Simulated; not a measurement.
Write an input for a single-point calculation of SmMg2Bi2 with PBE (scalar-relativistic), a cutoff of 420 eV (density cutoff 4 times that), a Γ-centred 8×8×4 mesh and Gaussian smearing of 0.05 eV, without spin polarisation. Forces, stress and eigenvalues are wanted. The structure:
```
Bi Mg Sm
1.0
     4.8476599568    0.0000000000    0.0000000000
    -2.4238299784    4.1981966714    0.0000000000
     0.0000000000    0.0000000000    7.7764528134
Bi Mg Sm
2 2 1
Direct
  0.3333333333 0.6666666667 0.7541099657
  0.6666666667 0.3333333333 0.2458900343
  0.3333333333 0.6666666667 0.3687673908
  0.6666666667 0.3333333333 0.6312326092
  0.0000000000 0.0000000000 0.0000000000
```

```yaml
crystal:
  lattice:
    - [4.8476599568, 0.0, 0.0]
    - [-2.4238299784, 4.1981966714, 0.0]
    - [0.0, 0.0, 7.7764528134]
  atoms:
    - { symbol: Bi, position: [0.3333333333, 0.6666666667, 0.7541099657] }
    - { symbol: Bi, position: [0.6666666667, 0.3333333333, 0.2458900343] }
    - { symbol: Mg, position: [0.3333333333, 0.6666666667, 0.3687673908] }
    - { symbol: Mg, position: [0.6666666667, 0.3333333333, 0.6312326092] }
    - { symbol: Sm, position: [0.0, 0.0, 0.0] }
basis:
  ecutwfc: 420
  ecutrho_ratio: 4
kpoints:
  mp_grid: { grid: [8, 8, 4] }
hamiltonian:
  xc: pbe
scf:
  occupations: { method: gaussian, width: 0.05 }
output:
  forces: true
  stress: true
  eigenvalues: true
```

Launched as:
```sh
dft run input.yaml --threads 4 --pin off --max-ram 7168MiB --backend cpu --events-out ev --progress --plain --runs-dir out
```

Run as written, it has 66 valence electrons, 3055 plane waves at Γ, 12 symmetry operations and 35 irreducible k-points; it took 93 SCF iterations in all. Cost: 35 s on 4 threads of Arm Neoverse V2, on a shared host, peak memory 0.66 GiB.

The chain of runs began from a structure of the Materials Project database, expanded in volume; all values here are this work's own. Such entries can be computed or ordered models and not known phases.

This is a comparison run: without spin polarisation an open f shell isn't in its ground state, so the input isn't a model for production.
